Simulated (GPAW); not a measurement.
# CeAs (Fm-3m) in GPAW: convergence with plane-wave cutoff (eV)

Aim: find how far plane-wave cutoff (eV) must go before the results for CeAs settle, at PBE. This setting moves, with any that are tied to it; all else stays.

All numbers are computed with GPAW 26.7.0; they aren't measurements. Logs are shortened: lines on timing, memory, paths and dates and some standing lists are left out, and cuts for length are marked. The log counts tension as positive stress, the text compression.

## 1. Starting point

Symmetry: Fm-3m, No. 225, cubic system. The conventional cell has a = 6.060 Å, b = 6.060 Å, c = 6.060 Å, α = 90.00°, β = 90.00°, γ = 90.00°. Ce (site symmetry m-3m) has 6 As at 3.03 Å as nearest neighbours. Around As (site symmetry m-3m) lie 6 Ce at 3.03 Å.

## 2. With plane-wave cutoff (eV) 300

run.py reads:

```python
from ase.dft.bandgap import bandgap
from ase.io import read, write
from ase.units import GPa
from gpaw import GPAW, PW

atoms = read('CeAs.xyz')
atoms.set_initial_magnetic_moments([1.0, 0.0])

calc = GPAW(mode=PW(300),
            xc='PBE',
            kpts={'size': (6, 6, 6), 'gamma': True},
            occupations={'name': 'fermi-dirac', 'width': 0.05},
            nbands=21,
            convergence={'density': 1e-05, 'energy': 1e-05},
            maxiter=100,
            txt='gpaw.txt')
atoms.calc = calc
energy = atoms.get_potential_energy()
forces = atoms.get_forces()
stress = atoms.get_stress()
calc.write('gs.gpw')
write('result.traj', atoms)
print(f'Energy: {energy:.6f} eV')
print('Forces (eV/A):')
print(forces.round(4))
print('Stress (GPa):', (stress / GPa).round(3))
print('Moments:', calc.get_magnetic_moments().round(3))
print('Fermi level:', round(calc.get_fermi_level(), 4), 'eV')
print(f'Gap: {bandgap(calc)[0]:.4f} eV, direct: {bandgap(calc, direct=True)[0]:.4f} eV')
```

CeAs.xyz reads:

```xyz
2
Lattice="0.0000000000 3.0300000000 3.0300000000 3.0300000000 0.0000000000 3.0300000000 3.0300000000 3.0300000000 0.0000000000" Properties=species:S:1:pos:R:3 pbc="T T T"
Ce     0.0000000000      0.0000000000      0.0000000000
As     3.0300000000      3.0300000000      3.0300000000
```

Potentials or basis: GPAW PAW data sets (gpaw-data 1.2.1), pw.

Started as:

```console
$ OMP_NUM_THREADS=1 python run.py
```

Wall time 21 s (1 thread of Arm Neoverse V2, shared host); peak memory 0.16 GiB.

Results:

```yaml
Free_energy: -13.1856 eV
Pressure: -2.7 GPa
Band_gap_on_the_k_mesh: none (metal or under the smearing width)
Net_moment: 0.77 μB per cell
Site_moments: Ce +0.65; As -0.03 μB
```

## 3. With plane-wave cutoff (eV) 350

run.py, as its differences from that of step 2:

```diff
@@ -8,3 +8,3 @@
 
-calc = GPAW(mode=PW(300),
+calc = GPAW(mode=PW(350),
             xc='PBE',
```

CeAs.xyz is that of step 2.

Potentials or basis: GPAW PAW data sets (gpaw-data 1.2.1), pw.

Started as:

```console
$ OMP_NUM_THREADS=1 python run.py
```

It took 20 s on 1 thread of Arm Neoverse V2, shared host; peak memory 0.16 GiB.

What came out:

```yaml
Free_energy: -13.2015 eV
Pressure: -2.7 GPa
Band_gap_on_the_k_mesh: none (metal or under the smearing width)
Net_moment: 0.78 μB per cell
Site_moments: Ce +0.66; As -0.03 μB
```

## 4. With plane-wave cutoff (eV) 400

run.py, as its differences from that of step 3:

```diff
@@ -8,3 +8,3 @@
 
-calc = GPAW(mode=PW(350),
+calc = GPAW(mode=PW(400),
             xc='PBE',
```

CeAs.xyz is that of step 3.

Started as:

```console
$ OMP_NUM_THREADS=1 python run.py
```

Wall time 21 s (1 thread of Arm Neoverse V2, shared host); peak memory 0.17 GiB.

Results:

* Free energy: -13.2206 eV
* Pressure: -2.7 GPa
* Band gap on the k mesh: none (metal or under the smearing width)
* Net moment: 0.78 μB per cell
* Site moments: Ce +0.67; As -0.03 μB

## 5. With plane-wave cutoff (eV) 500

run.py, as its differences from that of step 4:

```diff
@@ -8,3 +8,3 @@
 
-calc = GPAW(mode=PW(400),
+calc = GPAW(mode=PW(500),
             xc='PBE',
```

CeAs.xyz is that of step 4.

Started as:

```console
$ OMP_NUM_THREADS=1 python run.py
```

It took 36 s on 1 thread of Arm Neoverse V2, shared host; peak memory 0.19 GiB.

What came out:

| Property | Result |
| --- | --- |
| Free energy | -13.2451 eV |
| Pressure | -2.5 GPa |
| Band gap on the k mesh | none (metal or under the smearing width) |
| Net moment | 0.79 μB per cell |
| Site moments | Ce +0.67; As -0.03 μB |

## 6. With plane-wave cutoff (eV) 600

run.py, as its differences from that of step 5:

```diff
@@ -8,3 +8,3 @@
 
-calc = GPAW(mode=PW(500),
+calc = GPAW(mode=PW(600),
             xc='PBE',
```

CeAs.xyz is that of step 5.

Potentials or basis: GPAW PAW data sets (gpaw-data 1.2.1), pw.

Started as:

```console
$ OMP_NUM_THREADS=1 python run.py
```

Wall time 37 s (1 thread of Arm Neoverse V2, shared host); peak memory 0.2 GiB.

The run converged. Its results:

* Free energy: -13.2478 eV
* Pressure: -2.4 GPa
* Band gap on the k mesh: none (metal or under the smearing width)
* Net moment: 0.79 μB per cell
* Site moments: Ce +0.67; As -0.03 μB

## 7. With plane-wave cutoff (eV) 700

run.py, as its differences from that of step 6:

```diff
@@ -8,3 +8,3 @@
 
-calc = GPAW(mode=PW(600),
+calc = GPAW(mode=PW(700),
             xc='PBE',
```

CeAs.xyz is that of step 6.

Started as:

```console
$ OMP_NUM_THREADS=1 python run.py
```

Wall time 52 s (1 thread of Arm Neoverse V2, shared host); peak memory 0.22 GiB.

It converged, with:

```yaml
Free_energy: -13.2507 eV
Pressure: -2.4 GPa
Band_gap_on_the_k_mesh: none (metal or under the smearing width)
Net_moment: 0.79 μB per cell
Site_moments: Ce +0.67; As -0.03 μB
```

## 8. With plane-wave cutoff (eV) 800

run.py, as its differences from that of step 7:

```diff
@@ -8,3 +8,3 @@
 
-calc = GPAW(mode=PW(700),
+calc = GPAW(mode=PW(800),
             xc='PBE',
```

CeAs.xyz is that of step 7.

Started as:

```console
$ OMP_NUM_THREADS=1 python run.py
```

Run time: 58 s. Hardware: 1 thread of Arm Neoverse V2, shared host; peak memory 0.23 GiB.

It converged, with:

| Quantity | Value |
| --- | --- |
| Free energy | -13.2528 eV |
| Pressure | -2.4 GPa |
| Band gap on the k mesh | none (metal or under the smearing width) |
| Net moment | 0.79 μB per cell |
| Site moments | Ce +0.67; As -0.03 μB |

## 9. With plane-wave cutoff (eV) 1000

run.py, as its differences from that of step 8:

```diff
@@ -8,3 +8,3 @@
 
-calc = GPAW(mode=PW(800),
+calc = GPAW(mode=PW(1000),
             xc='PBE',
```

CeAs.xyz is that of step 8.

Potentials or basis: GPAW PAW data sets (gpaw-data 1.2.1), pw.

Started as:

```console
$ OMP_NUM_THREADS=1 python run.py
```

Wall time 66 s (1 thread of Arm Neoverse V2, shared host); peak memory 0.28 GiB.

It converged, with:

```
Free energy            : -13.2535 eV
Pressure               : -2.4 GPa
Band gap on the k mesh : none (metal or under the smearing width)
Net moment             : 0.79 μB per cell
Site moments           : Ce +0.67; As -0.03 μB
```

## 10. With plane-wave cutoff (eV) 1200

run.py, as its differences from that of step 9:

```diff
@@ -8,3 +8,3 @@
 
-calc = GPAW(mode=PW(1000),
+calc = GPAW(mode=PW(1200),
             xc='PBE',
```

CeAs.xyz is that of step 9.

Potentials or basis: GPAW PAW data sets (gpaw-data 1.2.1), pw.

Started as:

```console
$ OMP_NUM_THREADS=1 python run.py
```

gpaw.txt:

```text
__  _  _
 | _ |_)|_||  |
 |__||  | ||/\| - 26.7.0

Input parameters:
  mode=PW(ecut=1200.0),
  convergence={'density': 1e-05, 'energy': 1e-05},
  kpts=MonkhorstPack(size=(6, 6, 6), gamma=True),
  maxiter=100,
  nbands=21,
  occupations=Occupations(name='fermi-dirac', width=0.05),
  xc=XC(name='PBE')

Diagonalizing LCAO Hamiltonian
Converting LCAO to pw mode

                As

       Ce

Atoms  # Å, Bohr magnetons
|   | symbol |        x |        y |        z |    initial magnetic moments |
|---|--------|----------|----------|----------|-----------------------------|
| 0 |     Ce | 0.000000 | 0.000000 | 0.000000 | ( 0.0000,  0.0000,  1.0000) |
| 1 |     As | 3.030000 | 3.030000 | 3.030000 | ( 0.0000,  0.0000,  0.0000) |

Unit cell  # Å
| periodic |        x |        y |        z |  lengths |    angles |
|----------|----------|----------|----------|----------|-----------|
|      yes | 0.000000 | 3.030000 | 3.030000 | 4.285067 | 60.000000 |
|      yes | 3.030000 | 0.000000 | 3.030000 | 4.285067 | 60.000000 |
|      yes | 3.030000 | 3.030000 | 0.000000 | 4.285067 | 60.000000 |

Number of symmetries: 48
Symmetry operations  # r_c * U_cc + t_c -> r_c
|    | kind |            matrix            |
|----|------|------------------------------|
|  0 |  σ   |  1, 0, 0,  1, 0,-1,  1,-1, 0 |
|  1 |  C2  |  1, 0, 0,  1,-1, 0,  1, 0,-1 |
|  2 |  E   |  1, 0, 0,  0, 1, 0,  0, 0, 1 |
|  3 |  σ   |  1, 0, 0,  0, 0, 1,  0, 1, 0 |
|  4 |  C4  |  1, 0,-1,  1, 0, 0,  1,-1, 0 |
|  5 |  S6  |  1, 0,-1,  1,-1, 0,  1, 0, 0 |
|  6 |  σ   |  1, 0,-1,  0, 1,-1,  0, 0,-1 |
|  7 |  C3  |  1, 0,-1,  0, 0,-1,  0, 1,-1 |
|  8 |  S6  |  1,-1, 0,  1, 0, 0,  1, 0,-1 |
|  9 |  C4  |  1,-1, 0,  1, 0,-1,  1, 0, 0 |
| 10 |  C3  |  1,-1, 0,  0,-1, 1,  0,-1, 0 |
| 11 |  σ   |  1,-1, 0,  0,-1, 0,  0,-1, 1 |
| 12 |  σ   |  0, 1, 0,  1, 0, 0,  0, 0, 1 |
| 13 |  C4  |  0, 1, 0,  0, 1,-1, -1, 1, 0 |
| 14 |  C3  |  0, 1, 0,  0, 0, 1,  1, 0, 0 |
| 15 |  S6  |  0, 1, 0, -1, 1, 0,  0, 1,-1 |
| 16 |  C2  |  0, 1,-1,  1, 0,-1,  0, 0,-1 |
| 17 |  σ   |  0, 1,-1,  0, 1, 0, -1, 1, 0 |
| 18 |  S4  |  0, 1,-1,  0, 0,-1,  1, 0,-1 |
| 19 |  C4  |  0, 1,-1, -1, 1, 0,  0, 1, 0 |
| 20 |  C3  |  0, 0, 1,  1, 0, 0,  0, 1, 0 |
| 21 |  σ   |  0, 0, 1,  0, 1, 0,  1, 0, 0 |
| 22 |  S6  |  0, 0, 1,  0,-1, 1, -1, 0, 1 |
| 23 |  C4  |  0, 0, 1, -1, 0, 1,  0,-1, 1 |
| 24 |  S4  |  0, 0,-1,  1, 0,-1,  0, 1,-1 |
| 25 |  C3  |  0, 0,-1,  0, 1,-1,  1, 0,-1 |
| 26 |  C2  |  0, 0,-1,  0,-1, 0, -1, 0, 0 |
| 27 |  S6  |  0, 0,-1, -1, 0, 0,  0,-1, 0 |
| 28 |  S4  |  0,-1, 1,  1,-1, 0,  0,-1, 0 |
| 29 |  C4  |  0,-1, 1,  0, 0, 1, -1, 0, 1 |
| 30 |  C2  |  0,-1, 1,  0,-1, 0,  1,-1, 0 |
| 31 |  σ   |  0,-1, 1, -1, 0, 1,  0, 0, 1 |
| 32 |  C3  |  0,-1, 0,  1,-1, 0,  0,-1, 1 |
| 33 |  S6  |  0,-1, 0,  0, 0,-1, -1, 0, 0 |
| 34 |  S4  |  0,-1, 0,  0,-1, 1,  1,-1, 0 |
| 35 |  C2  |  0,-1, 0, -1, 0, 0,  0, 0,-1 |
| 36 |  C2  | -1, 1, 0,  0, 1, 0,  0, 1,-1 |
| 37 |  S6  | -1, 1, 0,  0, 1,-1,  0, 1, 0 |
| 38 |  S4  | -1, 1, 0, -1, 0, 1, -1, 0, 0 |
| 39 |  C3  | -1, 1, 0, -1, 0, 0, -1, 0, 1 |
| 40 |  S6  | -1, 0, 1,  0, 0, 1,  0,-1, 1 |
| 41 |  C2  | -1, 0, 1,  0,-1, 1,  0, 0, 1 |
| 42 |  C3  | -1, 0, 1, -1, 1, 0, -1, 0, 0 |
| 43 |  S4  | -1, 0, 1, -1, 0, 0, -1, 1, 0 |
| 44 |  C2  | -1, 0, 0,  0, 0,-1,  0,-1, 0 |
| 45 |  i   | -1, 0, 0,  0,-1, 0,  0, 0,-1 |
| 46 |  σ   | -1, 0, 0, -1, 1, 0, -1, 0, 1 |
[... 95 lines left out ...]
    |    p |        |      22.016 |    1.058 |
    |    d |        |       0.000 |    1.058 |

    Using partial waves for As as LCAO basis

Reference energy: -302607.296265  # eV

eigensolver:
  PPCG
  Converge bands: occupied
  niter=2

density mixing:
  MSR1-Mixer
  Pratt-step length: 0.05
  Maximum mixing coefficient: 0.75
  Old densities: 10
  SVD Regularization: 0.005
  Good broyden scale: 1.0
  Trust region scale: 1.0
  Backstep threshold: 4.0
  History deletion threshold: 6.0
  Fourier metric: weight=20.0, sigma=0.015

occupation numbers:
  Fermi-Dirac:
    width: 0.0500  # eV

poisson solver:
  ecut: 9600.0  # eV

xc functional:
  name: PBE with 2 nearest neighbor stencil

convergence criteria:
- Maximum integral of absolute [dens]ity change: 1e-05 electrons / valence electron
- Maximum [total energy] change in last 3 cyles: 1e-05 eV / valence electron
- Maximum integral of absolute [eigenst]ate change: 4e-08 eV^2 / valence electron
maximum number of iterations: 100

SCF iterations
|iter     | |      energy | eigst |  dens |  magmom |
|---------|-|-------------|-------|-------|---------|
|iter:   1| |  -20.945280 | -0.34 |       |  +0.9963|
|iter:   2| |  -13.466579 | -0.41 | -0.07 |  +1.2317|
|iter:   3| |  -13.382295 | -2.51 | -0.94 |  +1.2087|
|iter:   4| |  -13.289061 | -1.44 | -1.00 |  +1.0670|
|iter:   5| |  -13.299940 | -3.00 | -1.14 |  +0.9827|
|iter:   6| |  -13.222128 | -2.24 | -1.22 |  +0.8790|
|iter:   7| |  -13.245849 | -3.13 | -1.71 |  +0.8294|
|iter:   8| |  -13.235237 | -3.81 | -1.60 |  +0.7874|
|iter:   9| |  -13.222069 | -3.52 | -1.78 |  +0.7711|
|iter:  10| |  -13.221408 | -4.90 | -2.62 |  +0.7714|
|iter:  11| |  -13.221455 | -6.15 | -2.63 |  +0.7732|
|iter:  12| |  -13.221729 | -5.46 | -2.68 |  +0.7789|
|iter:  13| |  -13.221734 | -5.52 | -3.05 |  +0.7832|
|iter:  14| |  -13.221749c| -6.70 | -3.53 |  +0.7855|
|iter:  15| |  -13.221758c| -7.82c| -4.00 |  +0.7864|
|iter:  16| |  -13.221759c| -7.88c| -4.45 |  +0.7864|
|iter:  17| |  -13.221760c| -8.15c| -4.75 |  +0.7866|
|iter:  18| |  -13.221760c| -8.75c| -5.39c|  +0.7866|

Converged in 18 steps
Energy contributions relative to reference atoms: (reference = -302607.296265)

Energy contributions:
  Kinetic:           5.453609
  Coulomb:          -6.519079
  Zero:              0.062217
  External:          0.000000
  Xc:              -12.186168
  Entropy:          -0.064676
  Spinorbit:         0.000000
  ----------------------------
  Free energy:     -13.254097
  Extrapolated:    -13.221760

dipole moment: (-38.747352, -38.747352, -38.747352)  # |e|*Ang

Total magnetic moment: (0.000000, 0.000000, 0.786586)

Local magnetic moments
|        x |        y |         z |
|----------|----------|-----------|
| 0.000000 | 0.000000 |  0.671468 |  # Ce   0
| 0.000000 | 0.000000 | -0.026677 |  # As   1

Fermi level: 8.514
Eigenvalues  # (at kpt = [0.000, 0.000, 0.000])
| band index |      eig [eV] | occ [0-1] |      eig [eV] | occ [0-1] |
|------------|---------------|-----------|---------------|-----------|
|          0 |       -26.345 |     1.000 |       -25.991 |     1.000 |
|          1 |        -8.915 |     1.000 |        -8.628 |     1.000 |
|          2 |        -8.915 |     1.000 |        -8.628 |     1.000 |
|          3 |        -8.915 |     1.000 |        -8.628 |     1.000 |
|          4 |        -2.083 |     1.000 |        -2.088 |     1.000 |
|          5 |         7.566 |     1.000 |         7.731 |     1.000 |
[... 8 lines left out ...]
|         14 |         9.472 |     0.000 |         9.655 |     0.000 |
|         15 |        10.087 |     0.000 |        10.342 |     0.000 |
|        ... |               |           |               |           |
|         20 |        11.645 |     0.000 |        11.825 |     0.000 |

No gap
No difference between direct/indirect transitions

Forces  # eV/Ang
|        x |       y |        z |
|----------|---------|----------|
|  0.00000 | 0.00000 |  0.00000 |  # Ce   0
| -0.00000 | 0.00000 | -0.00000 |  # As   1

Stress tensor  # eV/Ang^3
|        x |        y |        z |
|----------|----------|----------|
| 0.014730 | 0.000000 | 0.000000 |
| 0.000000 | 0.014730 | 0.000000 |
| 0.000000 | 0.000000 | 0.014730 |

# Writing to gs.gpw (mode='')
```

Wall time 1.9 min (1 thread of Arm Neoverse V2, shared host); peak memory 0.33 GiB.

Results:

| Property | Result |
| --- | --- |
| Free energy | -13.2541 eV |
| Pressure | -2.4 GPa |
| Band gap on the k mesh | none (metal or under the smearing width) |
| Net moment | 0.79 μB per cell |
| Site moments | Ce +0.67; As -0.03 μB |

## 11. Result

| plane-wave cutoff (eV) | energy less the tightest run, at zero smearing (meV/atom) | pressure (GPa) | largest site moment (μB) | SCF cycles | CPU time (s) | peak memory (GiB) |
| --- | --- | --- | --- | --- | --- | --- |
| 300 | 33.90 | -2.75 | 0.65 | 18 | 21 | 0.16 |
| 350 | 26.01 | -2.68 | 0.66 | 18 | 20 | 0.16 |
| 400 | 16.68 | -2.71 | 0.67 | 18 | 21 | 0.17 |
| 500 | 4.48 | -2.45 | 0.67 | 18 | 36 | 0.19 |
| 600 | 3.13 | -2.39 | 0.67 | 18 | 37 | 0.2 |
| 700 | 1.70 | -2.41 | 0.67 | 18 | 52 | 0.22 |
| 800 | 0.63 | -2.37 | 0.67 | 18 | 58 | 0.23 |
| 1000 | 0.29 | -2.37 | 0.67 | 18 | 66 | 0.28 |
| 1200 | 0.00 | -2.36 | 0.67 | 18 | 110 | 0.33 |

Against the tightest run, the energy stays within 1 meV/atom from 800 on; the pressure stays within 0.1 GPa from 500 on; the largest site moment stays within 0.02 μB from 300 on. The tightest run that finished is the yardstick and may itself not be fully converged.

Caveats: one-centre terms of the f shell are cut off; the magnetic or orbital state may not be the lowest; spin-orbit coupling is left out, which moves the levels of the heavy elements; without U or exact exchange the f levels are misplaced, which can close gaps and shift moments and volumes.
